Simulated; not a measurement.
## Field gradients of KSrVO4 from run to run

Cell of run 1: an entry of the Crystallography Open Database (COD).

```cif
data_structure
_symmetry_space_group_name_H-M 'P 1'
_symmetry_Int_Tables_number 1
_cell_length_a 5.8650
_cell_length_b 7.4910
_cell_length_c 10.0210
_cell_angle_alpha 90.000
_cell_angle_beta 90.000
_cell_angle_gamma 90.000
_cell_volume 440.27
loop_
_atom_site_label
_atom_site_type_symbol
_atom_site_fract_x
_atom_site_fract_y
_atom_site_fract_z
_atom_site_occupancy
K1 K 0.51350 0.59270 0.92138 1
K2 K 0.98650 0.40730 0.42138 1
K3 K 0.01350 0.90730 0.07862 1
K4 K 0.48650 0.09270 0.57862 1
Sr5 Sr 0.98218 0.24903 0.80073 1
Sr6 Sr 0.51782 0.75097 0.30073 1
Sr7 Sr 0.48218 0.25097 0.19927 1
Sr8 Sr 0.01782 0.74903 0.69927 1
V9 V 0.01340 0.47531 0.08366 1
V10 V 0.48660 0.52469 0.58366 1
V11 V 0.51340 0.02469 0.91634 1
V12 V 0.98660 0.97531 0.41634 1
O13 O 0.26300 0.98100 0.83210 1
O14 O 0.23700 0.01900 0.33210 1
O15 O 0.76300 0.51900 0.16790 1
O16 O 0.73700 0.48100 0.66790 1
O17 O 0.06010 0.25320 0.06440 1
O18 O 0.43990 0.74680 0.56440 1
O19 O 0.56010 0.24680 0.93560 1
O20 O 0.93990 0.75320 0.43560 1
O21 O 0.74240 0.94490 0.82730 1
O22 O 0.75760 0.05510 0.32730 1
O23 O 0.24240 0.55510 0.17270 1
O24 O 0.25760 0.44490 0.67270 1
O25 O 0.00600 0.56810 0.92460 1
O26 O 0.49400 0.43190 0.42460 1
O27 O 0.50600 0.93190 0.07540 1
O28 O 0.99400 0.06810 0.57540 1
```

Atoms are numbered from 1 in the order listed; like atoms form one site, named after its first atom.

Relaxed positions (PBE, cell held):

```
CELL_PARAMETERS angstrom
5.86500 0.00000 0.00000
0.00000 7.49100 0.00000
0.00000 0.00000 10.02100
ATOMIC_POSITIONS crystal
K 0.51722 0.59119 0.92340
K 0.98278 0.40881 0.42340
K 0.01722 0.90881 0.07660
K 0.48278 0.09119 0.57660
Sr 0.97931 0.25128 0.80146
Sr 0.52069 0.74872 0.30146
Sr 0.47931 0.24872 0.19854
Sr 0.02069 0.75128 0.69854
V 0.01670 0.47427 0.08462
V 0.48330 0.52573 0.58462
V 0.51670 0.02573 0.91538
V 0.98330 0.97427 0.41538
O 0.26450 0.98718 0.83009
O 0.23550 0.01282 0.33009
O 0.76450 0.51282 0.16991
O 0.73550 0.48718 0.66991
O 0.07082 0.25250 0.06187
O 0.42918 0.74750 0.56187
O 0.57082 0.24750 0.93813
O 0.92918 0.75250 0.43813
O 0.74439 0.94437 0.82586
O 0.75561 0.05563 0.32586
O 0.24439 0.55563 0.17414
O 0.25561 0.44437 0.67414
O 0.00703 0.57183 0.92846
O 0.49297 0.42817 0.42846
O 0.50703 0.92817 0.07154
O 0.99297 0.07183 0.57154
```

All runs are DFT with the program (plane waves and PAW, scalar-relativistic unless spin–orbit coupling is named, Γ-centred meshes, Fermi–Dirac smearing where given) in this cell.

Run 1: PBE, atoms as given; 420 eV, 4×3×2 k-points, smearing 0.02 eV.
Run 2: PBE, atoms relaxed; 420 eV, 4×3×2 k-points, smearing 0.02 eV.
Run 3: r2SCAN, at the relaxed atoms; 500 eV, 4×3×2 k-points, smearing 0.02 eV.

```
run  Sr V_zz (η)  O13 V_zz (η)  O17 V_zz (η)
  1  4.99 (0.94)   1.11 (0.61)  -0.93 (0.60)
  2            ?             ?             ?
  3  4.70 (0.87)   1.45 (0.57)   1.11 (0.90)
```

V_zz in 10²¹ V/m²; 3 of the 7 sets of like atoms are followed.

**Question.** Estimate the row of run 2.

**Answer.** Sr: 4.65 (0.88); O13: 1.23 (0.59); O17: -0.99 (0.67). It lies nearest to run 3, from whose tensors on these sites it differs by 0.29 at most (largest principal value of the difference, on O17). Taken one at a time, the positions of the atoms (as given or relaxed) move the tensors on these sites by up to 1.04 (largest principal value of the change, on Sr), the functional (r2SCAN with its higher cutoff) by 0.29 (O17). On some sites the largest principal value moves to another axis from run to run, and the sign of V_zz can flip with it.

Without spin–orbit coupling (the program notes it for Sr) the gradients can shift by some per cent, and by up to a factor of two, as the program warns. In runs 1, 3 the atoms aren't at the calculated equilibrium (largest force 0.33, 0.38 eV/Å).

Cost: 3 timed runs behind this (inputs of 28 atoms) took 2.5 to 7.2 min of wall time each, on one thread of Arm Neoverse V1. Launch command: `dft run input.yaml --threads 1 --pin off --max-ram 3072MiB --backend cpu --events-out ev --progress --plain --runs-dir out`. The hosts were shared, so the times are rough. The program was a development build.
